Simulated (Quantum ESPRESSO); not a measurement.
# TiAg (P4/nmm) in Quantum ESPRESSO: reference runs

Reference runs on TiAg: the cell as given.

Everything below comes from runs of Quantum ESPRESSO 7.5. Logs are shortened: lines on timing, memory, paths and dates and some standing lists are left out, and cuts for length are marked.

**1. Starting point**

The structure is tetragonal, space group P4/nmm (No. 129). Conventional cell: a = 2.904 Å, b = 2.904 Å, c = 8.133 Å, α = 90.00°, β = 90.00°, γ = 90.00°. Around Ag (site symmetry 4mm) lie 8 Ag at 2.90 to 2.91 Å and 4 Ti at 2.93 Å. Ti (site symmetry 4mm) has 8 Ti at 2.79 to 2.90 Å and 4 Ag at 2.93 Å as nearest neighbours.

The cell comes from a database or a generator and needn't be the stable form of this composition.

**2. Single point, PBEsol**

Contents of pw.in:

```
&CONTROL
  calculation = 'scf'
  prefix = 'pwscf'
  outdir = './tmp'
  pseudo_dir = './pseudo'
  tprnfor = .true.
  tstress = .true.
  disk_io = 'low'
/
&SYSTEM
  ibrav = 0
  celldm(1) = 8
  nat = 4
  ntyp = 2
  ecutwfc = 56
  ecutrho = 448
  nbnd = 42
  occupations = 'smearing'
  smearing = 'fd'
  degauss = 0.00367493
/
&ELECTRONS
  conv_thr = 8d-10
  electron_maxstep = 120
  mixing_beta = 0.5
/
ATOMIC_SPECIES
Ag   107.8682 ag_pbesol_v1.4.uspp.F.UPF
Ti    47.8670 ti_pbesol_v1.4.uspp.F.UPF
CELL_PARAMETERS alat
  0.6859262195562   0.0000000000000   0.0000000000000
  0.0000000000000   0.6859262195562   0.0000000000000
  0.0000000000000   0.0000000000000   1.9210726488302
ATOMIC_POSITIONS crystal
Ag     0.5000000000    0.0000000000    0.6267486000
Ag     0.0000000000    0.5000000000    0.3732514000
Ti     0.5000000000    0.0000000000    0.1165120000
Ti     0.0000000000    0.5000000000    0.8834880000
K_POINTS automatic
9 9 4 0 0 0
```

Contents of pp_density.in:

```
&INPUTPP
  prefix = 'pwscf'
  outdir = './tmp'
  filplot = 'density.dat'
  plot_num = 0
/
&PLOT
  nfile = 1
  filepp(1) = 'density.dat'
  iflag = 3
  output_format = 6
  fileout = 'density.cube'
/
```

Contents of pp_potential.in:

```
&INPUTPP
  prefix = 'pwscf'
  outdir = './tmp'
  filplot = 'potential.dat'
  plot_num = 11
/
&PLOT
  nfile = 1
  filepp(1) = 'potential.dat'
  iflag = 3
  output_format = 6
  fileout = 'potential.cube'
/
```

Potentials or basis: GBRV 1.5 PBEsol.

Command:

```
> OMP_NUM_THREADS=1 mpirun -n 2 pw.x -nk 2 -in pw.in > pw.out
> OMP_NUM_THREADS=1 mpirun -n 1 pp.x -in pp_density.in > pp_density.out
> OMP_NUM_THREADS=1 mpirun -n 1 pp.x -in pp_potential.in > pp_potential.out
```

pw.out:

```text
This program is part of the open-source Quantum ESPRESSO suite
     for quantum simulation of materials; please cite
         "P. Giannozzi et al., J. Phys.:Condens. Matter 21 395502 (2009);
         "P. Giannozzi et al., J. Phys.:Condens. Matter 29 465901 (2017);
         "P. Giannozzi et al., J. Chem. Phys. 152 154105 (2020);
     in publications or presentations arising from this work. More details at

     Message from routine setup:
     using ibrav=0 with symmetry is DISCOURAGED, use correct ibrav instead

     K-points division:     npool     =       2
     Subspace diagonalization in iterative solution of the eigenvalue problem:
     a serial algorithm will be used

     G-vector sticks info
     --------------------
     sticks:   dense  smooth     PW     G-vecs:    dense   smooth      PW
     Sum        1085     545    161                74163    26129    4353

     Using Slab Decomposition

     bravais-lattice index     =            0
     lattice parameter (alat)  =       8.0000  a.u.
     unit-cell volume          =     462.7736 (a.u.)^3
     number of atoms/cell      =            4
     number of atomic types    =            2
     number of electrons       =        62.00
     number of Kohn-Sham states=           42
     kinetic-energy cutoff     =      56.0000  Ry
     charge density cutoff     =     448.0000  Ry
     scf convergence threshold =      8.0E-10
     mixing beta               =       0.5000
     number of iterations used =            8  plain     mixing
     Exchange-correlation= SLA  PW   PSX  PSC
                           (   1   4  10   8   0   0   0)

     celldm(1)=   8.000000  celldm(2)=   0.000000  celldm(3)=   0.000000
     celldm(4)=   0.000000  celldm(5)=   0.000000  celldm(6)=   0.000000

     crystal axes: (cart. coord. in units of alat)
               a(1) = (   0.685926   0.000000   0.000000 )
               a(2) = (   0.000000   0.685926   0.000000 )
               a(3) = (   0.000000   0.000000   1.921073 )

     reciprocal axes: (cart. coord. in units 2 pi/alat)
               b(1) = (  1.457883  0.000000  0.000000 )
               b(2) = (  0.000000  1.457883  0.000000 )
               b(3) = (  0.000000  0.000000  0.520543 )

     PseudoPot. # 1 for Ag read from file:
     ag_pbesol_v1.4.uspp.F.UPF
     Pseudo is Ultrasoft + core correction, Zval = 19.0
     Generated by new atomic code, or converted to UPF format
     Using radial grid of  887 points,  6 beta functions with:
                l(1) =   0
                l(2) =   0
                l(3) =   1
                l(4) =   1
                l(5) =   2
                l(6) =   2
     Q(r) pseudized with  6 coefficients,  rinner =    1.300   1.300   1.300
                                                       1.300   1.300

     PseudoPot. # 2 for Ti read from file:
     ti_pbesol_v1.4.uspp.F.UPF
     Pseudo is Ultrasoft + core correction, Zval = 12.0
     Generated by new atomic code, or converted to UPF format
     Using radial grid of  851 points,  6 beta functions with:
                l(1) =   0
                l(2) =   0
                l(3) =   1
                l(4) =   1
                l(5) =   2
                l(6) =   2
     Q(r) pseudized with  6 coefficients,  rinner =    1.000   1.000   1.000
                                                       1.000   1.000

     atomic species   valence    mass     pseudopotential
     Ag               19.00   107.86820     Ag( 1.00)
     Ti               12.00    47.86700     Ti( 1.00)

     16 Sym. Ops., with inversion, found ( 8 have fractional translation)

   Cartesian axes

     site n.     atom                  positions (alat units)
         1        Ag     tau(   1) = (   0.3429631   0.0000000   1.2040296  )
         2        Ag     tau(   2) = (   0.0000000   0.3429631   0.7170431  )
         3        Ti     tau(   3) = (   0.3429631   0.0000000   0.2238280  )
         4        Ti     tau(   4) = (   0.0000000   0.3429631   1.6972446  )

     number of k points=    45  Fermi-Dirac smearing, width (Ry)=  0.0037
                       cart. coord. in units 2pi/alat
        k(    1) = (   0.0000000   0.0000000   0.0000000), wk =   0.0061728
        k(    2) = (   0.0000000   0.0000000   0.1301356), wk =   0.0123457
        k(    3) = (   0.0000000   0.0000000  -0.2602713), wk =   0.0061728
        k(    4) = (   0.0000000   0.1619870   0.0000000), wk =   0.0246914
        k(    5) = (   0.0000000   0.1619870   0.1301356), wk =   0.0493827
        k(    6) = (   0.0000000   0.1619870  -0.2602713), wk =   0.0246914
[... 37 lines left out ...]
        k(   44) = (   0.6479479   0.6479479   0.1301356), wk =   0.0493827
        k(   45) = (   0.6479479   0.6479479  -0.2602713), wk =   0.0246914

     Dense  grid:    74163 G-vectors     FFT dimensions: (  40,  40, 108)

     Smooth grid:    26129 G-vectors     FFT dimensions: (  30,  30,  75)

     Check: negative core charge=   -0.000004

     Initial potential from superposition of free atoms

     starting charge      58.9998, renormalised to      62.0000

     negative rho (up, down):  1.775E-03 0.000E+00
     Starting wfcs are   46 randomized atomic wfcs

     Self-consistent Calculation

     iteration #  1     ecut=    56.00 Ry     beta= 0.50
     Davidson diagonalization with overlap
     ethr =  1.00E-02,  avg # of iterations =  5.3

     total energy              =    -599.09266368 Ry
     estimated scf accuracy    <     341.11336926 Ry

     iteration #  2     ecut=    56.00 Ry     beta= 0.50
     Davidson diagonalization with overlap
     ethr =  1.00E-02,  avg # of iterations = 14.3
[... 162 lines left out ...]
     iteration # 21     ecut=    56.00 Ry     beta= 0.50
     Davidson diagonalization with overlap
     ethr =  7.55E-12,  avg # of iterations =  2.4

     negative rho (up, down):  1.207E-03 0.000E+00

     End of self-consistent calculation

          k = 0.0000 0.0000 0.0000 (  3325 PWs)   bands (ev):

   -76.8534 -76.8430 -41.2739 -41.1460 -40.3714 -40.3075 -40.3075 -40.2994
   -40.2786 -40.2786 -17.7588 -17.4668 -17.4668 -17.3637 -17.2812 -17.2812
     7.9638   9.0583   9.1777   9.8919  10.1756  10.7110  10.7110  10.9537
    11.5252  11.6644  11.6644  11.8542  11.8907  13.9289  14.3891  15.5947
    16.6088  16.6088  16.9906  17.8304  18.0017  18.3175  18.3175  18.6120
    23.9950  26.2196

          k = 0.0000 0.0000 0.1301 (  3313 PWs)   bands (ev):
[... 388 lines left out ...]
   -76.8380 -76.8376 -41.1290 -41.1250 -40.3854 -40.3854 -40.3464 -40.3433
   -40.3234 -40.3199 -17.8330 -17.8310 -17.5674 -17.5360 -17.4828 -17.4523
     9.2424   9.2466   9.4164   9.4198  10.7915  10.8344  11.1853  11.1875
    12.1460  12.2533  13.7019  13.7627  14.4609  14.5179  15.3261  15.8983
    17.8368  17.8880  18.3370  18.7742  18.9508  19.3795  20.1186  20.1300
    22.0590  22.9581

     the Fermi energy is    15.4351 ev

!    total energy              =    -829.42029557 Ry
     estimated scf accuracy    <          3.7E-10 Ry
     smearing contrib. (-TS)   =      -0.00087128 Ry
     internal energy E=F+TS    =    -829.41942429 Ry

     The total energy is F=E-TS. E is the sum of the following terms:
     one-electron contribution =    -383.94099507 Ry
     hartree contribution      =     217.75869355 Ry
     xc contribution           =     -93.07452184 Ry
     ewald contribution        =    -570.16260093 Ry

     convergence has been achieved in  21 iterations

     negative rho (up, down):  1.207E-03 0.000E+00

     Forces acting on atoms (cartesian axes, Ry/au):

     atom    1 type  1   force =     0.00000000    0.00000000    0.00213091
     atom    2 type  1   force =     0.00000000    0.00000000   -0.00213091
     atom    3 type  2   force =     0.00000000    0.00000000   -0.00509232
     atom    4 type  2   force =     0.00000000    0.00000000    0.00509232

     Total force =     0.007807     Total SCF correction =     0.000053

     Computing stress (Cartesian axis) and pressure

     negative rho (up, down):  1.207E-03 0.000E+00
          total   stress  (Ry/bohr**3)                   (kbar)     P=      -38.92
  -0.00027406   0.00000000   0.00000000          -40.32        0.00        0.00
   0.00000000  -0.00027406   0.00000000            0.00      -40.32        0.00
   0.00000000   0.00000000  -0.00024564            0.00        0.00      -36.13

=------------------------------------------------------------------------------=
   JOB DONE.
=------------------------------------------------------------------------------=
```

Run time: 80 s. Hardware: 2 MPI ranks of Intel Xeon 6975P-C (Granite Rapids), shared host; peak memory 0.48 GiB.

Results:

```
Free energy            : -11284.8380 eV
Pressure               : -3.9 GPa
Largest force          : 0.131 eV/Å
Band gap on the k mesh : none (metal or under the smearing width)
```

Forces in eV/Å, atoms in the order of the input:
```
Ag   0.000  0.000  0.055
Ag   0.000  0.000 -0.055
Ti   0.000  0.000 -0.131
Ti   0.000  0.000  0.131
```

Stress tensor (GPa, compression positive):
```
-4.03  0.00  0.00
 0.00 -4.03  0.00
 0.00  0.00 -3.61
```
